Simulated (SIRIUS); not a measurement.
Input of a SIRIUS 7.10.0 run:

Contents of sirius.json:

```json
{
  "control": {
    "processing_unit": "cpu",
    "verbosity": 2,
    "num_bands_to_print": 21,
    "print_forces": true,
    "print_stress": true
  },
  "parameters": {
    "electronic_structure_method": "pseudopotential",
    "xc_functionals": ["XC_GGA_X_PBE", "XC_GGA_C_PBE"],
    "gk_cutoff": 9.2,
    "pw_cutoff": 18.4,
    "ngridk": [10, 10, 6],
    "shiftk": [0, 0, 0],
    "smearing": "fermi_dirac",
    "smearing_width": 0.0018374661,
    "num_bands": 21,
    "num_mag_dims": 0,
    "num_dft_iter": 100,
    "energy_tol": 1e-08,
    "density_tol": 1e-06
  },
  "iterative_solver": {
    "type": "davidson",
    "min_tolerance": 1e-09,
    "tolerance_scale": [0.1, 0.25]
  },
  "mixer": {
    "type": "anderson",
    "beta": 0.7,
    "max_history": 8
  },
  "settings": {
    "tol_ne": 1e-10,
    "pseudo_grid_cutoff": 6.5
  },
  "unit_cell": {
    "lattice_vectors": [
      [0.577219390528, -0.816589110385, 0.0],
      [0.577219390528, 0.816589110385, 0.0],
      [0.0, 0.0, 1.618273729836]
    ],
    "lattice_vectors_scale": 5.2176074351,
    "atom_coordinate_units": "lattice",
    "atom_types": ["Ti", "W"],
    "atom_files": {
      "Ti": "Ti.json",
      "W": "W.json"
    },
    "atoms": {
      "Ti": [
        [0.921907, 0.956316, 0.998254]
      ],
      "W": [
        [0.601929, 0.546278, 0.487996]
      ]
    }
  }
}
```

Potentials or basis: PseudoDojo 0.4.1 PBE standard (scalar relativistic).

Launch:

```console
$ upf_to_json Ti.upf
$ upf_to_json W.upf
$ OMP_NUM_THREADS=1 sirius.scf --input=sirius.json --output=out.json --task=0
```

Q: Estimate the pressure.

A: 5.0 GPa.

Q: Estimate the largest force.

A: 1.502 eV/Å.

Q: Estimate the band gap on the k mesh.

A: None (metal or under the smearing width).

Forces in eV/Å, atoms in the order of the input:
```
Ti   1.413 -0.265 -0.437
W   -1.413  0.265  0.437
```

Spin-orbit coupling is left out, which matters for the levels of W.

The PBE single point behind this (2 atoms in its input) took 7.1 min of wall time on one thread of Arm Neoverse V2. The host was shared with other jobs.
